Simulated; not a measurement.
Crystal: BiPO4.

```
Bi P O
1.0
     4.71744    0.00000    0.00000
     0.00000    7.16707    0.00000
    -0.44416    0.00000    4.70068
Bi P O
2 2 8
Direct
  0.13366 0.75000 0.13618
  0.86634 0.25000 0.86382
  0.65435 0.75000 0.65834
  0.34565 0.25000 0.34166
  0.33445 0.75000 0.69081
  0.66555 0.25000 0.30919
  0.31299 0.25000 0.66111
  0.19261 0.08206 0.18850
  0.80739 0.58206 0.81150
  0.80739 0.91794 0.81150
  0.68701 0.75000 0.33889
  0.19261 0.41794 0.18850
```

The cell comes from a database or a generator and needn't be the stable form of this composition.

- Program: an electronic-structure code
- Task: relaxation of cell and atoms
- Functional: PBEsol
- Potentials or basis: built-in PAW
- Cutoff: 420 eV (not typed: the program's choice for these potentials)
- k mesh: 6 × 4 × 6
- Occupations: fermi-dirac, width 0.05 eV
- Spin: no spin polarisation

At the start: volume 13.24 Å³/atom.

Task: How do energy, volume and symmetry change on relaxing?

Result: It ends after 9 steps and the volume is 13.33 Å³/atom (+0.7 %); space group Cmcm (No. 63, to 0.05 Å).

Step by step:
```
step  energy change (eV)  largest force (eV/Å)  volume (Å³)
   1              0.0000                0.5718       158.93
   2             -0.0174                0.3097       159.25
   3             -0.0216                0.0430       160.27
   4             -0.0244                0.0266       159.71
   5             -0.0238                0.0132       159.88
   6             -0.0238                0.0074       159.91
   7             -0.0279                0.0074       159.91
   8             -0.0277                0.0117       159.98
   9             -0.0280                0.0117       159.98
```

Final structure:
```
Bi P O
1.0
     4.72601    0.00000   -0.00372
     0.00000    7.19778    0.00000
    -0.44868    0.00000    4.70341
Bi P O
2 2 8
Direct
  0.13427 0.75000 0.13513
  0.86573 0.25000 0.86487
  0.65583 0.75000 0.65738
  0.34417 0.25000 0.34262
  0.33415 0.75000 0.68971
  0.66585 0.25000 0.31029
  0.31337 0.25000 0.66459
  0.18919 0.08178 0.18812
  0.81081 0.58178 0.81188
  0.81081 0.91822 0.81188
  0.68663 0.75000 0.33541
  0.18919 0.41822 0.18812
```

Caveat: the plane-wave basis is chosen anew once the cell has moved, so the energies of steps on either side of that aren't comparable; the pressure holds a Pulay correction of +0.6 GPa for the finite cutoff; the PAW data sets come from PBE, with cores solved anew for the run's functional, which leaves a small shift of forces and pressure.

Time and hardware: the PBEsol cell relaxation behind this (12 atoms in its input) took 84 s (wall time) on 4 threads of Intel Xeon Platinum 8488C (Sapphire Rapids), with a peak memory of 0.86 GiB. Launch command: `dft run input.yaml --threads 4 --pin off --max-ram 11264MiB --backend cpu --events-out ev --progress --plain --runs-dir out`. The host was shared, and the program was a development build.
